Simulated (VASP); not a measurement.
# BAs (F-43m) in VASP: a series of runs

One crystal, BAs, is run at these levels: PBEsol; tasks: single point, relaxation of cell and atoms.

All numbers are computed with VASP 6.6.1; they aren't measurements. Logs are shortened: lines on timing, memory, paths and dates and some standing lists are left out, and cuts for length are marked.

## Step 1: The structure

It takes space group F-43m (No. 216, cubic). The conventional cell has a = 4.768 Å, b = 4.768 Å, c = 4.768 Å, α = 90.00°, β = 90.00°, γ = 90.00°. Around B (site symmetry -43m) lie 4 As at 2.06 Å. Around As (site symmetry -43m) lie 4 B at 2.06 Å.

## Step 2: Single point, PBEsol (the relaxed cell repeated 3 times)

INCAR

```
SYSTEM = BAs
  PREC = Accurate
  ENCUT = 520
  EDIFF = 1E-6
  ISMEAR = 0
  SIGMA = 0.05
  LREAL = .FALSE.
  LASPH = .TRUE.
  NELM = 60
  ALGO = Normal
  ISIF = 2
  LWAVE = .FALSE.
  LCHARG = .FALSE.
  GGA = PS
  NBANDS = 21
```

KPOINTS

```
regular mesh
0
G
  9 9 4
  0 0 0
```

POSCAR

```
BAs
1.0
    2.3838925736     -2.3838925736      0.0000000000
    2.3838925736      0.0000000000     -2.3838925736
    4.7677851472      4.7677851472      4.7677851472
B As
3 3
Direct
    1.0000000000      0.0000000000      0.0000000000
    0.3333333333      0.3333333333      0.6666666667
    0.6666666667      0.6666666667      0.3333333333
    0.6666666667      0.6666666667      0.0833333333
    1.0000000000      0.0000000000      0.7500000000
    0.3333333333      0.3333333333      0.4166666667
```

Potentials or basis: VASP PAW PBE potentials, release 64 (B, As).

Run with:

```bash
cat potpaw_PBE.64/B/POTCAR potpaw_PBE.64/As/POTCAR > POTCAR
mpirun -np 1 vasp_std > vasp.out
```

OUTCAR:

```text
SYSTEM = BAs
   PREC = Accurate
   ENCUT = 520
   EDIFF = 1E-6
   ISMEAR = 0
   LREAL = .FALSE.
   LASPH = .TRUE.
   NELM = 60
   ISIF = 2
   GGA = PS

 ion  position               nearest neighbor table
   1  0.000  0.000  0.000-   4 2.06   4 2.06   4 2.06   5 2.06
   2  0.333  0.333  0.667-   5 2.06   5 2.06   5 2.06   6 2.06
   3  0.667  0.667  0.333-   6 2.06   6 2.06   4 2.06   6 2.06
   4  0.667  0.667  0.083-   1 2.06   3 2.06   1 2.06   1 2.06
   5  0.000  0.000  0.750-   2 2.06   1 2.06   2 2.06   2 2.06
   6  0.333  0.333  0.417-   2 2.06   3 2.06   3 2.06   3 2.06

  LATTYP: Found a hexagonal cell.
 ALAT       =     3.3713332088
 C/A-ratio  =     2.4494897428

  Lattice vectors:

 A1 = (  -2.3838925736,   0.0000000000,   2.3838925736)
 A2 = (   2.3838925736,  -2.3838925736,   0.0000000000)
 A3 = (   4.7677851472,   4.7677851472,   4.7677851472)

Analysis of symmetry for initial positions (statically):
=====================================================================
 Subroutine PRICEL returns following result:

  LATTYP: Found a face centered cubic cell.
 ALAT       =     4.7677851470

  Lattice vectors:

 A1 = (  -2.3838925736,  -2.3838925734,   0.0000000002)
 A2 = (   0.0000000000,  -2.3838925729,   2.3838925743)
 A3 = (  -2.3838925736,   0.0000000000,   2.3838925736)

   3 primitive cells build up your supercell.

 Routine SETGRP: Setting up the symmetry group for a
 hexagonal supercell.

 Subroutine GETGRP returns: Found  6 space group operations
 (whereof  6 operations were pure point group operations)
 out of a pool of 24 trial point group operations.

The static configuration has the point symmetry C_3v.

Analysis of symmetry for dynamics (positions and initial velocities):
=====================================================================
 Subroutine PRICEL returns following result:

  LATTYP: Found a face centered cubic cell.
 ALAT       =     4.7677851470

  Lattice vectors:

 A1 = (  -2.3838925736,  -2.3838925734,   0.0000000002)
 A2 = (   0.0000000000,  -2.3838925729,   2.3838925743)
 A3 = (  -2.3838925736,   0.0000000000,   2.3838925736)

   3 primitive cells build up your supercell.

 Routine SETGRP: Setting up the symmetry group for a
 hexagonal supercell.

 Subroutine GETGRP returns: Found  6 space group operations
 (whereof  6 operations were pure point group operations)
 out of a pool of 24 trial point group operations.

The dynamic configuration has the point symmetry C_3v.

 Subroutine INISYM returns: Found  6 space group operations
 (whereof  6 operations are pure point group operations),
 and found     3 'primitive' translations

----------------------------------------------------------------------------------------

                                     Primitive cell

  volume of cell :      27.0951

  direct lattice vectors                    reciprocal lattice vectors
    -2.383892574 -2.383892573  0.000000000    -0.209740995 -0.209740995 -0.209740995
     0.000000000 -2.383892573  2.383892574     0.209740995 -0.209740995  0.209740995
    -2.383892574  0.000000000  2.383892574    -0.209740995  0.209740995  0.209740995

  length of vectors
     3.371333209  3.371333209  3.371333209     0.363282060  0.363282060  0.363282060

  position of ions in fractional coordinates (direct lattice)
     0.000000000  0.000000000  0.000000000
     0.750000000  0.750000000  0.750000000

  ion indices of the primitive-cell ions
   primitive index   ion index
                 1           1
                 2           5

----------------------------------------------------------------------------------------

 KPOINTS: regular mesh

Automatic generation of k-mesh.
 Grid dimensions read from file:
 generate k-points for:    9    9    4

 Generating k-lattice:

  Cartesian coordinates                     Fractional coordinates (reciprocal lattice)
     0.015536370 -0.031072740  0.015536370     0.111111111  0.000000000  0.000000000
     0.015536370  0.015536370 -0.031072740     0.000000000  0.111111111  0.000000000
     0.017478416  0.017478416  0.017478416     0.000000000  0.000000000  0.250000000

  Length of vectors
     0.038056179  0.038056179  0.030273505

  Shift w.r.t. Gamma in fractional coordinates (k-lattice)
     0.000000000  0.000000000  0.000000000

 Subroutine IBZKPT returns following result:
 ===========================================

 Found     43 irreducible k-points:

 Following reciprocal coordinates:
            Coordinates               Weight
  0.000000  0.000000  0.000000      1.000000
  0.111111  0.000000  0.000000      6.000000
  0.222222  0.000000  0.000000      6.000000
  0.333333  0.000000  0.000000      6.000000
  0.444444  0.000000  0.000000      6.000000
  0.222222  0.111111 -0.000000      6.000000
[... 16 lines left out ...]
  0.333333  0.111111  0.250000     12.000000
  0.222222  0.333333  0.250000     12.000000
 [... further k-points ...]
   k-points           NKPTS =     43   k-points in BZ     NKDIM =     43   number of bands    NBANDS=     21
   number of dos      NEDOS =    301   number of ions     NIONS =      6
   total plane-waves  NPLWV =  50176
   dimension x,y,z NGX =    28 NGY =   28 NGZ =   64
   dimension x,y,z NGXF=    56 NGYF=   56 NGZF=  128
   ions per type =               3   3
   NGX,Y,Z   is equivalent  to a cutoff of  13.81, 13.81, 12.88 a.u.
   NGXF,Y,Z  is equivalent  to a cutoff of  27.61, 27.61, 25.77 a.u.
 SYSTEM =  BAs
   PREC   = accura    normal or accurate (medium, high low for compatibility)
   ISTART =      0    job   : 0-new  1-cont  2-samecut
   ICHARG =      2    charge: 1-file 2-atom 10-const
   ISPIN  =      1    spin polarized calculation?
   LNONCOLLINEAR =      F non collinear calculations
   LSORBIT =      F    spin-orbit coupling
   LASPH  =      T    aspherical Exc in radial PAW
   ENCUT  =  520.0 eV  38.22 Ry    6.18 a.u.   6.27  6.27 15.35*2*pi/ulx,y,z
   NELM   =     60;   NELMIN=  2; NELMDL= -5     # of ELM steps
   EDIFF  = 0.1E-05   stopping-criterion for ELM
   LREAL  =      F    real-space projection
[... 11 lines left out ...]
   EMIN   =  10.00;   EMAX   =-10.00  energy-range for DOS
   EFERMI =   0.00;   METHOD = LEGACY
   ISMEAR =     0;   SIGMA  =   0.05  broadening in eV -4-tet -1-fermi 0-gaus
   EFERMI_NEDOS =   21; number of points for ismear=-14 and -15
   IALGO  =     38    algorithm
   IMIX   =      4    mixing-type and parameters
     AMIX     =   0.40;   BMIX     =  1.00
     AMIX_MAG =   1.60;   BMIX_MAG =  1.00
  volume/ion in A,a.u.               =      13.55        91.42
  Fermi-wavevector in a.u.,A,eV,Ry     =   1.090121  2.060030 16.168679  1.188364
  Thomas-Fermi vector in A             =   2.226339
   LORBIT       =      0    0 simple, 1 ext, 2 COOP (PROOUT), +10 PAW based schemes
   GGA     = PS    functional components
   LHFCALC =     F    Hartree Fock is set to
   AEXX    =    0.0000 exact exchange contribution
   IVDW    =     0    specifies the selected vdW correction
   LEPSILON=     F    determine dielectric tensor
   LRPA    =     F    only Hartree local field effects (RPA)
 non-spin polarized calculation
 Gauss-broadening in eV      SIGMA  =   0.05
  energy-cutoff  :      520.00
  volume of cell :       81.29
 maximum number of plane-waves:      2215
 NGX is ok and might be reduce to    28
   NGX = 13   NGY = 13   NGZ = 31

 number of electron      23.9999999 magnetization

 Free energy of the ion-electron system (eV)
  ---------------------------------------------------
  ext. energy  EPLUGINS =         0.00000000
  ---------------------------------------------------
  free energy    TOTEN  =       -36.60982259 eV

  energy without entropy =      -36.60982259  energy(sigma->0) =      -36.60982259

 E-fermi :   6.3938     XC(G=0): -10.7557

 val. band max:        6.1078920797   @ k =   0.0000   0.0000   0.0000
 cond. band min:       7.2958060041   @ k =   0.3333   0.0000   0.2500
 fundamental gap:      1.1879139244
 Fermi energy:         6.3938369994

 k-point     1 :       0.0000    0.0000    0.0000
  band No.  band energies     occupation
      1      -9.3822      2.00000
      2      -7.6476      2.00000
      3      -7.6476      2.00000
      4      -0.6947      2.00000
      5      -0.6947      2.00000
      6       4.5756      2.00000
[... 13 lines left out ...]
     20      10.9023      0.00000
     21      10.9023      0.00000

 k-point     2 :       0.1111    0.0000    0.0000
  band No.  band energies     occupation
      1      -9.2006      2.00000
      2      -7.4780      2.00000
      3      -7.4750      2.00000
      4      -0.5926      2.00000
      5      -0.5827      2.00000
      6       3.1016      2.00000
[... 13 lines left out ...]
     20      11.2705      0.00000
     21      11.7377      0.00000

 k-point     3 :       0.2222    0.0000    0.0000
  band No.  band energies     occupation
      1      -8.6646      2.00000
      2      -6.9971      2.00000
      3      -6.9662      2.00000
      4      -0.4696      2.00000
      5      -0.4495      2.00000
      6       1.1963      2.00000
[... 13 lines left out ...]
     20      12.6750      0.00000
     21      12.9976      0.00000
[... 457 lines left out ...]
 k-point    23 :       0.3333    0.1111    0.2500
  band No.  band energies     occupation
      1      -8.0401      2.00000
      2      -7.1727      2.00000
      3      -5.8593      2.00000
      4      -1.5134      2.00000
      5       0.2418      2.00000
      6       0.3786      2.00000
[... 13 lines left out ...]
     20      12.9780      0.00000
     21      13.4851      0.00000

 k-point    24 :       0.2222    0.3333    0.2500
  band No.  band energies     occupation
      1      -8.0288      2.00000
      2      -7.2103      2.00000
      3      -5.8098      2.00000
      4      -1.5984      2.00000
      5      -0.4029      2.00000
      6       0.8851      2.00000
[... 13 lines left out ...]
     20      12.3762      0.00000
     21      12.8156      0.00000

 [... further k-points ...]

------------------------ aborting loop because EDIFF is reached ----------------------------------------

  FORCE on cell =-STRESS in cart. coord.  units (eV):
  Direction    XX          YY          ZZ          XY          YZ          ZX
  --------------------------------------------------------------------------------------
  -------------------------------------------------------------------------------------
  Total        0.4512536      0.4512536      0.4512536     -0.0039445     -0.0039445     -0.0039445
  in kB        8.8944675      8.8944675      8.8944675     -0.0777483     -0.0777483     -0.0777483
  external PRESSURE =       8.8944675 kB  Pullay stress =       0.0000000 kB

 VOLUME and BASIS-vectors are now :
 -----------------------------------------------------------------------------
  energy-cutoff  :      520.00
  volume of cell :       81.29
      direct lattice vectors                 reciprocal lattice vectors
     2.383892574 -2.383892574  0.000000000     0.139827330 -0.279654660  0.139827330
     2.383892574  0.000000000 -2.383892574     0.139827330  0.139827330 -0.279654660
     4.767785147  4.767785147  4.767785147     0.069913665  0.069913665  0.069913665

 POSITION                                       TOTAL-FORCE (eV/Angst)
 -----------------------------------------------------------------------------------
      0.00000      0.00000      0.00000         0.000384      0.000384      0.000384
      4.76779      2.38389      2.38389         0.000384      0.000384      0.000384
      4.76779     -0.00000     -0.00000         0.000384      0.000384      0.000384
      3.57584     -1.19195     -1.19195        -0.000384     -0.000384     -0.000384
      3.57584      3.57584      3.57584        -0.000384     -0.000384     -0.000384
      3.57584      1.19195      1.19195        -0.000384     -0.000384     -0.000384
 -----------------------------------------------------------------------------------
    total drift:                                0.000018      0.000018      0.000018

  FREE ENERGIE OF THE ION-ELECTRON SYSTEM (eV)
  ---------------------------------------------------
  free  energy   TOTEN  =       -36.6098225927 eV

  energy  without entropy=      -36.6098225927  energy(sigma->0) =      -36.60982259
```

Wall time 62 s (1 thread of Intel Xeon Platinum 8375C at 2.90GHz (Ice Lake), shared host); peak memory 0.24 GiB.

What came out:

| Item | Value |
| --- | --- |
| Free energy | -36.6098 eV |
| Pressure | 0.9 GPa |
| Band gap on the k mesh | 1.19 eV |

Caveat: the PAW data sets were made with another functional, which shifts forces and pressure a little; an odd mesh through Γ misses points on the zone boundary, where band edges often lie.

(Part 1 of 2 ends here.)
